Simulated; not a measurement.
# A run on Te$_{2}$Mo that went wrong

The input below was meant for crystalline Te$_{2}$Mo, with LDA, plane waves and PAW.

```yaml
crystal:
  lattice:
    - [6.3616090156, 0.0, 0.0]
    - [0.0, 3.48040306, 0.0]
    - [-0.0857412231, 0.0, 36.1758904685]
  atoms:
    - { symbol: Te, position: [0.07915213, 0.75, 0.44347268] }
    - { symbol: Te, position: [0.92084787, 0.25, 0.55652732] }
    - { symbol: Te, position: [0.5707489, 0.25, 0.45929642] }
    - { symbol: Te, position: [0.18134756, 0.25, 0.49746537] }
    - { symbol: Mo, position: [0.81865244, 0.75, 0.50253463] }
    - { symbol: Mo, position: [0.4292511, 0.75, 0.54070358] }
basis:
  ecutwfc: 420
kpoints:
  mp_grid: { grid: [6, 10, 1] }
hamiltonian:
  xc: lda
scf:
  occupations: { method: gaussian, width: 0.1 }
  max_iter: 68
output:
  forces: true
  stress: true
  eigenvalues: true
```

Command:

```bash
dft run input.yaml --threads 1 --pin off --max-ram 2560MiB --backend cpu --events-out ev --progress --plain --runs-dir out
```

From the log (HF is the Harris–Foulkes energy, dr2 the density residual in eV):

```text
Pseudopotential: Te, paw, valence charge 16, recommended cutoff 420 eV (normal)
Pseudopotential: Mo, paw, valence charge 14, recommended cutoff 420 eV (normal)
Crystal: 6 atoms, lattice volume = 800.969 Å³
Basis set: ecut = 420 eV, 15635 PW (Γ)
Bands: 56, of which v1, the nominal top of the filled ones, is band 46 counted from 1 (45 counted from 0)
Symmetry: 2 space group operations
Space group: Pm (ITA 6), of the structure as read, at distance tolerance 9.3e-5 Å
k-points: 24 of 60 (time reversal used)
PAW frozen core: Te, regenerated for the run's functional, and the local potential with it (the file was generated under x = pbe(κ = 0.804, μ = 0.2195), c = pbe(β = 0.0667))
PAW frozen core: Mo, regenerated for the run's functional, and the local potential with it (the file was generated under x = pbe(κ = 0.804, μ = 0.2195), c = pbe(β = 0.0667))
Initial density: superposition of atomic densities, corrected by the library's trained network
SCF iter   1: HF=-36987.745376 eV  Δρ=4.93e-3  dr2=3.41e-1
SCF iter   2: HF=-36987.712232 eV  Δρ=2.65e-3  dr2=6.00e-2
SCF iter   3: HF=-36987.702466 eV  Δρ=1.37e-3  dr2=2.37e-2
SCF iter   4: HF=-36987.698973 eV  Δρ=3.82e-4  dr2=2.52e-3
SCF iter   5: HF=-36987.698746 eV  Δρ=1.22e-4  dr2=2.22e-4
SCF iter   6: HF=-36987.698740 eV  Δρ=3.31e-5  dr2=1.65e-5
SCF iter   7: HF=-36987.698931 eV  Δρ=7.50e-6  dr2=8.51e-7
SCF iter   8: F=-36987.698931 eV  HF=-36987.698931 eV  Δρ=2.52e-6  dr2=7.63e-8
SCF 1 converged in 8 iterations: F = -36987.698931 eV  dr2 = 7.63e-8
SCF converged after 8 iterations
Free energy (F): -36987.698931 eV
E sigma→0 (E₀):  -36987.680006 eV
Entropy (-TS):   -0.037850 eV (-6.308 meV/atom)
Fermi energy:    -1.316218 eV
--- Forces (eV/Å), atoms counted from 1 ---
  atom   1  Te    -1.33687012     0.00000000    -4.64282945
  atom   2  Te    -2.62663563     0.00000000     2.80761636
  atom   3  Te     1.76971293     0.00000000     0.42023019
  atom   4  Te     2.61477609     0.00000000     2.44788512
  atom   5  Mo    -1.61032057     0.00000000     0.79442405
  atom   6  Mo     1.18927767     0.00000000    -1.82796702
--- Stress (GPa, compression-positive) ---
       -0.562511       0.000000      -0.776066
        0.000000      -0.712059       0.000000
       -0.776065       0.000000       2.354185
  P = ⅓ Tr σ = 0.3599 GPa (3.599 kbar)
```

**Question.** The run converged, but its numbers aren't those of the intended crystal and state. Why?

**Answer.** The fault is two atoms' positions swapped. Two unlike atoms sit on each other's sites. The cure is the atoms on their own sites.

Fix (which also takes the iteration limit of the reference run):

```diff
 crystal:
   atoms:
-    - { symbol: Te, position: [0.18134756, 0.25, 0.49746537] }
+    - { symbol: Te, position: [0.4292511, 0.75, 0.54070358] }
-    - { symbol: Mo, position: [0.4292511, 0.75, 0.54070358] }
+    - { symbol: Mo, position: [0.18134756, 0.25, 0.49746537] }
 scf:
-  max_iter: 68
```

With the mended input the run converges and gives a pressure of -0.89 GPa, a largest force of 0.479 eV/Å. The faulty run's energy lay 1.34 eV per atom higher.

The mended run took 86 s on 1 thread of Intel(R) Xeon(R) Processor @ 2.70GHz (shared host), peak memory 1.1 GiB.